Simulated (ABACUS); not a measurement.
## SnP under changes of volume

One of the cells (22.385 Å³/atom); the others are scaled copies at fixed shape and fractional positions:

```
Sn P
1.0
    -1.92034    1.92034    3.03504
     1.92034   -1.92034    3.03504
     1.92034    1.92034   -3.03504
Sn P
1 1
Direct
  0.00061 0.00061 0.00000
  0.57139 0.57139 0.00000
```

The cell comes from a database or a generator and needn't be the stable form of this composition.

- Program: ABACUS 3.10.1
- Functional: PBE
- Potentials or basis: PseudoDojo NC SR 0.4.1 PBE standard
- Cutoff: 1361 eV
- Density cutoff: 5442 eV
- Basis: TZDP LCAO (the cutoffs set its grid)
- k mesh: 10 × 10 × 10
- Occupations: fermi-dirac, width 0.05 eV
- Spin: no spin polarisation

| volume (Å³/atom) | energy over the lowest point (meV/atom) | pressure (GPa) | largest force (eV/Å) |
| --- | --- | --- | --- |
| 21.042 | 40.52 | 7.4 | 0.344 |
| 21.489 | 22.69 | 5.4 | 0.279 |
| 21.937 | 10.38 | 3.5 | 0.217 |
| 22.385 | 2.98 | 1.8 | 0.159 |
| 22.832 | 0.00 | 0.4 | 0.105 |
| 23.280 | ? | ? | ? |
| 23.728 | 5.31 | -2.1 | 0.005 |

**Question.** What does the run at 23.280 Å³/atom give?

**Answer.** Energy over the lowest point 0.92 meV/atom; pressure -1.0 GPa; largest force 0.053 eV/Å.

Worked out: A Birch-Murnaghan fit of order 3 (a polynomial in V^(-2/3)) to the other rows has its minimum at 22.94 Å³/atom with B0 = V·E''(V) = 70 GPa and B' = 4.9 at fixed shape and positions, which overstates the stiffness. It gives 0.91 meV/atom at 23.280 Å³/atom, against the run's 0.92, and -dE/dV = -1.0 GPa, against -1.0.

Energies are extrapolated to zero smearing.

Caveats: the atomic orbitals were generated for these runs and aren't a published set; the basis of atomic orbitals isn't converged, which shifts pressures, moduli and gaps.

Cost: 7 timed runs behind this (PBE equation of state; inputs of 2 atoms) took 10 to 12 s of wall time each (median 11 s), on 4 MPI ranks of Intel Xeon Platinum 8581C (Emerald Rapids). Launch command: `OMP_NUM_THREADS=1 mpirun -np 4 abacus > log`. The hosts were shared with other jobs.
